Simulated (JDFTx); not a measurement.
# SrB6 (Pm-3m) in JDFTx: single point with PBEsol

Aim: the single point of SrB6 with PBEsol.

Everything below comes from runs of JDFTx 1.7.0 (patched build). Logs are shortened: lines on timing, memory, paths and dates and some standing lists are left out, and cuts for length are marked. The log counts tension as positive stress, the text compression.

**Experimental background.**

From “Bulk Band Gaps in Divalent Hexaborides”, 2001, arxiv:cond-mat/0107429, for a bulk crystal of SrB6: band gap 1.15 ± 0.1 eV.

The results are compared with them further down.

## 1. Starting point

It takes space group Pm-3m (No. 221, cubic). The conventional cell has a = 4.190 Å, b = 4.190 Å, c = 4.190 Å, α = 90.00°, β = 90.00°, γ = 90.00°. Sr (site symmetry m-3m) is surrounded by 24 B at 3.09 Å. Around B (site symmetry 4mm) lie 5 B at 1.73 to 1.74 Å.

## 2. Single point, PBEsol

The input, SrB6.in:

```
lattice \
    7.9179524622     0.0000000000     0.0000000000 \
    0.0000000000     7.9179524622     0.0000000000 \
    0.0000000000     0.0000000000     7.9179524622
coords-type Cartesian
ion Sr     0.0000000000     0.0000000000     0.0000000000 1
ion B      3.9589762311     6.2789363025     3.9589762311 1
ion B      3.9589762311     1.6390161597     3.9589762311 1
ion B      6.2789363025     3.9589762311     3.9589762311 1
ion B      1.6390161597     3.9589762311     3.9589762311 1
ion B      3.9589762311     3.9589762311     6.2789363025 1
ion B      3.9589762311     3.9589762311     1.6390161597 1

ion-species pseudo/Sr.upf
ion-species pseudo/B.upf
elec-cutoff 38 304
elec-ex-corr gga-PBEsol
kpoint-folding 6 6 6
elec-smearing Fermi 0.0018374661
elec-n-bands 21
electronic-SCF nIterations 100 energyDiffThreshold 1e-09
electronic-minimize nIterations 30 energyDiffThreshold 1e-7
converge-empty-states yes
forces-output-coords Cartesian

dump-name run.$VAR
dump End Ecomponents EigStats BandEigs Kpoints Forces Stress ElecDensity
```

Potentials or basis: PseudoDojo-SR-PBEsol-0.4.1-standard with smoothed tails.

Started as:

```
$ jdftx -c 1 -i SrB6.in -o SrB6.out
```

Log:

```text
*************** JDFTx 1.7.0 (patched build) ***************

Input parsed successfully to the following command list (including defaults):
[... the input with its defaults ...]

---------- Setting up symmetries ----------

Found 48 point-group symmetries of the bravais lattice
Found 48 space-group symmetries with basis
Applied RMS atom displacement 0 bohrs to make symmetries exact.

---------- Initializing the Grid ----------
R =
[      7.91795            0            0  ]
[            0      7.91795            0  ]
[            0            0      7.91795  ]
unit cell volume = 496.408
G =
[   0.793537          0          0  ]
[          0   0.793537          0  ]
[          0          0   0.793537  ]
Minimum fftbox size, Smin = [  64  64  64  ]
Chosen fftbox size, S = [  64  64  64  ]

---------- Initializing tighter grid for wavefunction operations ----------
R =
[      7.91795            0            0  ]
[            0      7.91795            0  ]
[            0            0      7.91795  ]
unit cell volume = 496.408
G =
[   0.793537          0          0  ]
[          0   0.793537          0  ]
[          0          0   0.793537  ]
Minimum fftbox size, Smin = [  44  44  44  ]
Chosen fftbox size, S = [  48  48  48  ]

---------- Exchange Correlation functional ----------
Initalized PBEsol GGA exchange.
Initalized PBEsol GGA correlation.

---------- Setting up pseudopotentials ----------
Width of ionic core gaussian charges (only for fluid interactions / plotting) set to 0

Reading pseudopotential file 'pseudo/Sr.upf':
  'Sr' pseudopotential, 'PBESOL' functional
  Generated using ONCVPSP code by D. R. Hamann
  10 valence electrons, 3 orbitals, 6 projectors, 1001 radial grid points, with lMax = 2
    4S    l: 0   occupation:  2.0   eigenvalue: -1.502109
    4P    l: 1   occupation:  6.0   eigenvalue: -0.838136
    5S    l: 0   occupation:  2.0   eigenvalue: -0.129954
  Core radius for overlap checks: 1.50 bohrs.

Reading pseudopotential file 'pseudo/B.upf':
  'B' pseudopotential, 'PBESOL' functional
  Generated using ONCVPSP code by D. R. Hamann
  3 valence electrons, 2 orbitals, 4 projectors, 1001 radial grid points, with lMax = 1
    2S    l: 0   occupation:  2.0   eigenvalue: -0.344017
    2P    l: 1   occupation:  1.0   eigenvalue: -0.130657
  Core radius for overlap checks: 1.18 bohrs.

Initialized 2 species with 7 total atoms.

Folded 1 k-points by 6x6x6 to 216 k-points.

---------- Setting up k-points, bands, fillings ----------
Reduced to 20 k-points under symmetry.
Computing the number of bands and number of electrons
Calculating initial fillings.
nElectrons:  28.000000   nBands: 21   nStates: 20

----- Setting up reduced wavefunction bases (one per k-point) -----
average nbasis = 5551.218 , ideal nbasis = 5554.028

---------- Setting up ewald sum ----------
Optimum gaussian width for ewald sums = 2.283880 bohr.
Real space sum over 729 unit cells with max indices [  4  4  4  ]
Reciprocal space sum over 3375 terms with max indices [  7  7  7  ]

---------- Allocating electronic variables ----------
Initializing wave functions:  linear combination of atomic orbitals
Sr pseudo-atom occupations:   s ( 2 2 )  p ( 6 )
B pseudo-atom occupations:   s ( 2 )  p ( 1 )
	FillingsUpdate:  mu: +0.378061271  nElectrons: 28.000000
LCAOMinimize: Iter:   0  F: -47.9119525935355171  |grad|_K:  1.817e-03  alpha:  1.000e+00
	FillingsUpdate:  mu: +0.363926345  nElectrons: 28.000000
LCAOMinimize: Iter:   1  F: -47.9340218049800981  |grad|_K:  2.119e-04  alpha:  7.228e-01  linmin:  1.001e-02  cgtest: -9.863e-02
	FillingsUpdate:  mu: +0.363483244  nElectrons: 28.000000
[... 5 lines of inner loops ...]
	FillingsUpdate:  mu: +0.363697309  nElectrons: 28.000000
LCAOMinimize: Iter:   5  F: -47.9343652828658335  |grad|_K:  1.931e-09  alpha:  9.335e-01  linmin: -2.070e-01  cgtest:  9.132e-01
LCAOMinimize: Encountered beta<0, resetting CG.
LCAOMinimize: Converged (|Delta F|<1.000000e-06 for 2 iters).

-------- Electronic minimization -----------
Will mix electronic density at each iteration.
	FillingsUpdate:  mu: +0.363697309  nElectrons: 28.000000
	FillingsUpdate:  mu: +0.323143683  nElectrons: 28.000000
SCF: Cycle:  0   F: -48.132782503725288   dF: -1.984e-01   |Residual|: 8.871e-02   |deigs|: 5.722e-02
	FillingsUpdate:  mu: +0.322876273  nElectrons: 28.000000
SCF: Cycle:  1   F: -48.150952934050295   dF: -1.817e-02   |Residual|: 3.783e-02   |deigs|: 1.471e-02
	FillingsUpdate:  mu: +0.323019231  nElectrons: 28.000000
SCF: Cycle:  2   F: -48.153357856868141   dF: -2.405e-03   |Residual|: 1.203e-02   |deigs|: 6.596e-03
	FillingsUpdate:  mu: +0.321669885  nElectrons: 28.000000
SCF: Cycle:  3   F: -48.153777927104450   dF: -4.201e-04   |Residual|: 4.188e-03   |deigs|: 4.604e-03
	FillingsUpdate:  mu: +0.321536933  nElectrons: 28.000000
SCF: Cycle:  4   F: -48.153826177364451   dF: -4.825e-05   |Residual|: 1.523e-03   |deigs|: 2.445e-03
	FillingsUpdate:  mu: +0.321706828  nElectrons: 28.000000
SCF: Cycle:  5   F: -48.153836265323221   dF: -1.009e-05   |Residual|: 5.517e-04   |deigs|: 1.840e-03
	FillingsUpdate:  mu: +0.321661564  nElectrons: 28.000000
SCF: Cycle:  6   F: -48.153839341478857   dF: -3.076e-06   |Residual|: 2.057e-04   |deigs|: 7.035e-04
	FillingsUpdate:  mu: +0.321643613  nElectrons: 28.000000
SCF: Cycle:  7   F: -48.153840495445344   dF: -1.154e-06   |Residual|: 1.751e-04   |deigs|: 5.139e-04
	FillingsUpdate:  mu: +0.321655585  nElectrons: 28.000000
SCF: Cycle:  8   F: -48.153841171897774   dF: -6.765e-07   |Residual|: 2.642e-05   |deigs|: 4.009e-04
	FillingsUpdate:  mu: +0.321655467  nElectrons: 28.000000
SCF: Cycle:  9   F: -48.153841404451100   dF: -2.326e-07   |Residual|: 3.764e-05   |deigs|: 2.757e-04
	FillingsUpdate:  mu: +0.321656237  nElectrons: 28.000000
SCF: Cycle: 10   F: -48.153841547402124   dF: -1.430e-07   |Residual|: 7.083e-05   |deigs|: 3.765e-04
	FillingsUpdate:  mu: +0.321657862  nElectrons: 28.000000
SCF: Cycle: 11   F: -48.153841585551689   dF: -3.815e-08   |Residual|: 1.071e-04   |deigs|: 2.255e-04
	FillingsUpdate:  mu: +0.321657182  nElectrons: 28.000000
SCF: Cycle: 12   F: -48.153841621479067   dF: -3.593e-08   |Residual|: 1.143e-04   |deigs|: 7.442e-04
	FillingsUpdate:  mu: +0.321656349  nElectrons: 28.000000
SCF: Cycle: 13   F: -48.153841634581156   dF: -1.310e-08   |Residual|: 9.826e-05   |deigs|: 4.716e-04
	FillingsUpdate:  mu: +0.321656060  nElectrons: 28.000000
SCF: Cycle: 14   F: -48.153841639606902   dF: -5.026e-09   |Residual|: 9.537e-05   |deigs|: 2.140e-04
	FillingsUpdate:  mu: +0.321656163  nElectrons: 28.000000
SCF: Cycle: 15   F: -48.153841641040003   dF: -1.433e-09   |Residual|: 9.850e-05   |deigs|: 3.541e-04
	FillingsUpdate:  mu: +0.321655377  nElectrons: 28.000000
SCF: Cycle: 16   F: -48.153841646800025   dF: -5.760e-09   |Residual|: 8.355e-05   |deigs|: 3.028e-04
	FillingsUpdate:  mu: +0.321653058  nElectrons: 28.000000
SCF: Cycle: 17   F: -48.153841656735267   dF: -9.935e-09   |Residual|: 3.720e-05   |deigs|: 1.237e-04
	FillingsUpdate:  mu: +0.321653423  nElectrons: 28.000000
SCF: Cycle: 18   F: -48.153841655826760   dF: +9.085e-10   |Residual|: 4.400e-05   |deigs|: 8.921e-05
	FillingsUpdate:  mu: +0.321651536  nElectrons: 28.000000
SCF: Cycle: 19   F: -48.153841659171405   dF: -3.345e-09   |Residual|: 7.679e-06   |deigs|: 7.757e-05
	FillingsUpdate:  mu: +0.321651224  nElectrons: 28.000000
SCF: Cycle: 20   F: -48.153841659322779   dF: -1.514e-10   |Residual|: 1.447e-06   |deigs|: 6.454e-05
	FillingsUpdate:  mu: +0.321651178  nElectrons: 28.000000
SCF: Cycle: 21   F: -48.153841659358761   dF: -3.598e-11   |Residual|: 6.758e-07   |deigs|: 7.605e-05
SCF: Converged (|Delta E|<1.000000e-09 for 2 iters).

Setting wave functions to eigenvectors of Hamiltonian
Converging empty states (this may take a while):
EmptyStates: None of the convergence criteria satisfied.
|deigs|: 1.606e-03

# Stress tensor in Cartesian coordinates [Eh/a0^3]:
[  5.79655e-06            0            0  ]
[            0  5.79655e-06            0  ]
[            0            0  5.79655e-06  ]

# Ionic positions in cartesian coordinates:
ion Sr   0.000000000000000   0.000000000000000   0.000000000000000 1
ion B   3.958976231100000   6.278936302500000   3.958976231100000 1
ion B   3.958976231100000   1.639016159700000   3.958976231100000 1
ion B   6.278936302500000   3.958976231100000   3.958976231100000 1
ion B   1.639016159700000   3.958976231100000   3.958976231100000 1
ion B   3.958976231100000   3.958976231100000   6.278936302500000 1
ion B   3.958976231100000   3.958976231100000   1.639016159700000 1

# Forces in Cartesian coordinates:
force Sr  -0.000000000000000   0.000000000000000  -0.000000000000000 1
force B   0.000000000000000   0.019237006493846  -0.000000000000000 1
force B  -0.000000000000000  -0.019237006493846   0.000000000000000 1
force B   0.019237006493845   0.000000000000000  -0.000000000000000 1
force B  -0.019237006493846  -0.000000000000000   0.000000000000000 1
force B  -0.000000000000000  -0.000000000000000   0.019237006493847 1
force B   0.000000000000000   0.000000000000000  -0.019237006493847 1

# Energy components:
   Eewald =      -43.8178215820634378
       EH =        6.2895834513121782
     Eloc =      -25.6450774841412006
      Enl =        5.3545860699139523
      Exc =      -15.7544885105272154
 Exc_core =        3.7779971893759927
       KE =       21.6414621404600709
-------------------------------------
     Etot =      -48.1537587256696540
       TS =        0.0000829336891045
-------------------------------------
        F =      -48.1538416593587613

IonicMinimize: Iter:   0  F: -48.153841659358761  |grad|_K:  1.028e-02
IonicMinimize: None of the convergence criteria satisfied after 0 iterations.

#--- Lowdin population analysis ---
# oxidation-state Sr +1.881
# oxidation-state B -0.283 -0.283 -0.283 -0.283 -0.283 -0.283

Dumping 'run.eigStats' ...
	eMin: -0.946386 at state 0 ( [ +0.000000 +0.000000 +0.000000 ] spin 0 )
	HOMO: +0.319649 at state 3 ( [ +0.000000 +0.000000 +0.500000 ] spin 0 )
	mu  : +0.321651
	LUMO: +0.322781 at state 3 ( [ +0.000000 +0.000000 +0.500000 ] spin 0 )
	eMax: +0.623417 at state 19 ( [ +0.500000 +0.500000 +0.500000 ] spin 0 )
	HOMO-LUMO gap: +0.003132
	Optical gap  : +0.003132 at state 3 ( [ +0.000000 +0.000000 +0.500000 ] spin 0 )
WARNING: the last solve of the electrons (or of bands or displaced states from it) ended unconverged.
Done!
```

Wall time 3.6 min (1 thread of Arm Neoverse V1, shared host); peak memory 0.21 GiB.

What came out:

| Quantity | Value |
| --- | --- |
| Free energy | -1310.3328 eV |
| Pressure | -0.2 GPa |
| Largest force | 0.989 eV/Å |
| Band gap on the k mesh | 0.09 eV, direct |
| Loewdin charges | Sr +1.88; B -0.28 e |

Forces in eV/Å, atoms in the order of the input:
```
Sr   0.000  0.000  0.000
B    0.000  0.989  0.000
B    0.000 -0.989  0.000
B    0.989  0.000  0.000
B   -0.989  0.000  0.000
B    0.000  0.000  0.989
B    0.000  0.000 -0.989
```

Levels at points of the mesh, in eV from the valence-band top:
| k point | band 10 | band 11 | band 12 | band 13 | band 14 | band 15 | band 16 | band 17 | band 18 | band 19 |
| --- | --- | --- | --- | --- | --- | --- | --- | --- | --- | --- |
| (0.00, 0.00, 0.00) | -4.89 | -4.89 | -0.35 | -0.35 | -0.35 | 3.06 | 3.06 | 3.06 | 4.21 | 4.21 |
| (0.00, 0.00, 0.50) | -4.44 | -2.04 | -2.04 | -1.44 | 0.00 | 0.09 | 3.75 | 3.75 | 4.56 | 5.21 |
| (0.00, 0.50, 0.50) | -4.55 | -2.58 | -2.58 | -1.16 | -1.16 | 3.54 | 3.54 | 5.35 | 5.36 | 5.97 |
| (0.50, 0.50, 0.50) | -3.64 | -3.64 | -0.84 | -0.84 | -0.84 | 5.10 | 5.53 | 6.90 | 6.91 | 6.94 |

Caveat: the empty levels aren't tightly converged.

## 3. Against experiment

Step 2. Against the measured gap of SrB6, 1.15 eV (“Bulk Band Gaps in Divalent Hexaborides”, 2001, arxiv:cond-mat/0107429), the calculated 0.09 eV is off by -1.06 eV. So large a miss can be the level of theory's own, or it may mean another phase, state or a wrong row. Spin-orbit coupling on Sr is left out. The value is that of PBEsol on a finite k mesh, which can miss the band edges, without temperature or zero-point motion. Semilocal functionals fall short of measured gaps as a rule.
